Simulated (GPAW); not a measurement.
Set up this calculation in GPAW 26.7.0, as an ASE script.

| Item | Value |
| --- | --- |
| Task | single point |
| Functional | PBEsol |
| Potentials or basis | PAW data sets generated in the run's folder for this functional |
| Cutoff | 600 eV |
| Basis | pw |
| k mesh | 9 × 9 × 4 |
| Occupations | fermi-dirac, width 0.05 eV |
| Spin | no spin polarisation |
| Maxiter | 150 |

TaSeS:

```
Ta Se S
1.0
     3.43333    0.00000    0.00000
    -1.71666    2.97335    0.00000
     0.00000    0.00000    6.39995
Ta Se S
1 1 1
Direct
  0.02318 0.01582 0.01090
  0.66014 0.33410 0.74662
  0.33711 0.67548 0.24853
```

The cell comes from a database or a generator and needn't be the stable form of this composition.

The cell isn't the ideal one: atoms moved at random, drawn with an rms of 0.05 Å.

One way to write it, as run:

run.py

```python
from ase import Atoms
from ase.dft.bandgap import bandgap
from ase.io import write
from ase.units import GPa
from gpaw import GPAW, PW, setup_paths

setup_paths.insert(0, '.')

atoms = Atoms(['Ta', 'Se', 'S'],
              cell=[[3.4333277683, 0.0, 0.0],
                    [-1.7166638842, 2.9733490669, 0.0],
                    [0.0, 0.0, 6.39995]],
              scaled_positions=[[0.023178, 0.015818, 0.010896],
                                [0.660138, 0.334101, 0.746625],
                                [0.337111, 0.675477, 0.248532]],
              pbc=True)

calc = GPAW(mode=PW(600),
            xc='PBEsol',
            kpts={'size': (9, 9, 4), 'gamma': True},
            occupations={'name': 'fermi-dirac', 'width': 0.05},
            nbands=25,
            convergence={'density': 1e-05, 'energy': 1e-05},
            maxiter=150,
            txt='gpaw.txt')
atoms.calc = calc
energy = atoms.get_potential_energy()
forces = atoms.get_forces()
stress = atoms.get_stress()
calc.write('gs.gpw')
write('result.traj', atoms)
print(f'Energy: {energy:.6f} eV')
print('Forces (eV/A):')
print(forces.round(4))
print('Stress (GPa):', (stress / GPa).round(3))
print('Fermi level:', round(calc.get_fermi_level(), 4), 'eV')
print(f'Gap: {bandgap(calc)[0]:.4f} eV, direct: {bandgap(calc, direct=True)[0]:.4f} eV')
```

Potentials or basis: PAW data sets generated in the run's folder for this functional, pw.

Run with:

```console
$ gpaw-setup -f PBEsol S Se Ta
$ OMP_NUM_THREADS=1 python run.py
```

Results of the run:

The pressure is -4.1 GPa, the largest force is 0.611 eV/Å and the band gap on the k mesh is none (metal or under the smearing width).

It took 120 s on 1 thread of Arm Neoverse V2, on a shared host, peak memory 0.39 GiB.
